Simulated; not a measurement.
Wanted: the native input for a run.

- Task: relaxation of cell and atoms
- Functional: PBE
- Dispersion: D3(BJ)
- Potentials or basis: built-in PAW
- Cutoff: 420 eV (not typed: the program's choice for these potentials)
- k mesh: 9 × 9 × 7
- Occupations: fermi-dirac, width 0.05 eV
- Spin: no spin polarisation

The system is NbRh.

```
CELL_PARAMETERS angstrom
2.84200 0.00000 0.00000
0.00000 2.84200 0.00000
0.00000 0.00000 3.80900
ATOMIC_POSITIONS crystal
Rh 0.50000 0.50000 0.50000
Nb 0.00000 0.00000 0.00000
```

The input as run:

input.yaml

```yaml
crystal:
  lattice:
    - [2.842, 0.0, 0.0]
    - [0.0, 2.842, 0.0]
    - [0.0, 0.0, 3.809]
  atoms:
    - { symbol: Rh, position: [0.5, 0.5, 0.5] }
    - { symbol: Nb, position: [0.0, 0.0, 0.0] }
hamiltonian:
  xc: pbe
  pseudopotentials: { kind: paw }
  dispersion: d3bj
kpoints:
  mp_grid: { grid: [9, 9, 7] }
scf:
  occupations: { method: fermi_dirac, width: 0.05 }
output:
  forces: true
  stress: true
  eigenvalues: true
  write_density: true
  write_potential: true
  elf: true
  volumetric_format: npy
relax:
  f_tol: 0.01
  max_steps: 40
  cell: { stress_tol: 0.05 }
```

Potentials or basis: built-in PAW.

Launch:

```sh
$ dft run input.yaml --threads 2 --pin off --max-ram 5632MiB --backend cpu --events-out ev --progress --plain --runs-dir out
```

It gave:

```json
{"Relaxed volume": "15.33 Å³/atom", "Relaxed cell": "a = 2.823 Å, b = 2.823 Å, c = 3.848 Å, α = 90.00°, β = 90.00°, γ = 90.00°", "Space group after relaxing (to 0.05 Å)": "P4/mmm (No. 123)", "Energy gained by relaxing": "2.1 meV/atom", "Ionic steps": "4", "Pressure after relaxing": "0.0 GPa", "Band gap on the k mesh": "none (metal or under the smearing width)"}
```

Caveat: the plane-wave basis is chosen anew once the cell has moved, so the energies of steps on either side of that aren't comparable; pairwise dispersion overbinds metals, which lowers pressure and volume.

Wall time 6.4 s on 2 threads of Arm Neoverse V1, with other jobs on the host, peak memory 0.33 GiB.
